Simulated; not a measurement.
# Structures of HgTe: which is lowest?

Plane-wave DFT with scalar-relativistic PAW potentials, cutoff 420 eV, Γ-centred meshes chosen by cell and gap, Gaussian smearing with energies taken to zero width. Every cell was relaxed (cell and atoms) in a run of its own, within the symmetry of its start. Functional: PBE.

Relaxed structures (starts from databases or built by putting these elements on another compound's sites):
A. P3_121, 6 atoms in the computed cell, a = 4.726 Å, c = 10.416 Å; sites (symmetry × multiplicity) Hg .2. × 3, Te .2. × 3; start: database
B. Fm-3m, 2 atoms in the computed cell, a = 6.143 Å; sites (symmetry × multiplicity) Hg m-3m × 4, Te m-3m × 4; start: database
C. F-43m, 2 atoms in the computed cell, a = 6.652 Å; sites (symmetry × multiplicity) Hg -43m × 4, Te -43m × 4; start: database
D. P4/mmm, 2 atoms in the computed cell, a = 4.148 Å, c = 3.269 Å; sites (symmetry × multiplicity) Hg 4/mmm × 1, Te 4/mmm × 1; start: built
E. Cmcm, 4 atoms in the computed cell, a = 5.933 Å, b = 6.957 Å, c = 5.878 Å; sites (symmetry × multiplicity) Hg m2m × 4, Te m2m × 4; start: database
F. P6_3mc, 4 atoms in the computed cell, a = 4.698 Å, c = 7.713 Å; sites (symmetry × multiplicity) Hg 3m. × 2, Te 3m. × 2; start: built

Problem. Rank them by energy. Could pressure change the order?

Solution.
```csv
structure,group,E − E(lowest) (meV/atom),V (Å³/atom),gap on mesh (eV)
C,F-43m,0.0,36.80,0.00
F,P6_3mc,8.4,36.86,0.00
A,P3_121,57,33.57,0.60
B,Fm-3m,153,28.98,0.00
E,Cmcm,164,30.33,0.00
D,P4/mmm,381,28.13,0.00
```

C is lowest, 8 meV/atom under F. A is denser by 3.23 Å³/atom, so pressure favours it: ΔE/ΔV, with ΔE in eV and 1 eV/Å³ = 160.2 GPa, gives about 2.8 GPa for equal enthalpy if both cells were rigid, a rough figure since the two compress differently. Other structures may lie lower than all of these, and vibrations aren't counted.

Spin-orbit coupling is left out, which matters for the bands of heavy elements.

Timing: 6 timed runs behind this (PBE cell relaxation; inputs of 2 to 6 atoms) needed 7.3 s to 3.2 min of wall time each (median 68 s), on 1 to 2 threads of various AMD EPYC, Arm Neoverse and Intel Xeon processors. Launch command of the longest: `dft run input.yaml --threads 1 --pin off --max-ram 2560MiB --backend cpu --events-out ev --progress --plain --runs-dir out`. The hosts were shared, and the program was a development build.
